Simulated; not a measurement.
# GaN: what symmetry allows forces and stress to be

```
CELL_PARAMETERS angstrom
0.00000 2.21637 2.28043
2.21637 0.00000 2.28043
2.21637 2.21637 0.00000
ATOMIC_POSITIONS crystal
Ga 0.01405 0.01405 0.98595
N 0.48595 0.48595 0.51405
```

These are results of DFT r2SCAN, scalar-relativistic, plane waves, PAW, not measurements.

Plane waves to 500 eV, a k mesh through Γ of 12×12×12 on the computed 2-atom cell and Gaussian smearing (0.02 eV); no spin polarisation.

This distorted cell has space group I4mm, with 8 operations.

**Question.** Without a calculation: in which directions can each atom feel a force?

**Answer.** A force must be left unchanged by every operation that keeps its atom in place, so it lies in the space that those operations leave fixed. Atoms that the group maps onto each other feel forces of one size.
| atom | site symmetry | operations at the site | equivalent to atom | allowed force (Cartesian) |
| --- | --- | --- | --- | --- |
| Ga1 | 4mm | 8 | 1 | along (0.00, 0.00, 1.00) |
| N2 | 4mm | 8 | 2 | along (0.00, 0.00, 1.00) |

That leaves 2 independent force components of 6, tied by 1 condition that the forces sum to zero, so 1 remains. A relaxation in this cell that keeps the symmetry moves the atoms in these directions alone.

**Question.** And the stress tensor?

**Answer.** It must be invariant under the point group, which leaves 2 independent components: yz, xz, xy vanish; xx = yy.

**Question.** Do the computed values obey this?

**Answer.** Yes. Forces (eV/Å):
```
Ga1  0.000  0.000  0.278
N2   0.000  0.000 -0.278
```

Stress (GPa, compression positive, xx yy zz yz xz xy): -28.64 -28.64 -25.70 0.00 0.00 0.00. The program imposes the same operations on density, forces and stress, so this confirms the analysis and is no independent test of the calculation.

The smearing is narrow for a metal on this mesh.

This rock-salt form isn't the usual stable structure of the compound. The bands only touch here, so at this level the crystal is a zero-gap semiconductor or semimetal, not an ordinary metal; spin–orbit coupling, left out, can open or move such a gap.

Run time: the r2SCAN single point behind this (2 atoms in its input) took 17 s (wall time) on one thread (processor not recorded). Launch command: `dft run input.yaml --threads 1 --pin off --max-ram 2560MiB --backend cpu --events-out ev --progress --plain --runs-dir out`. The program was a development build.
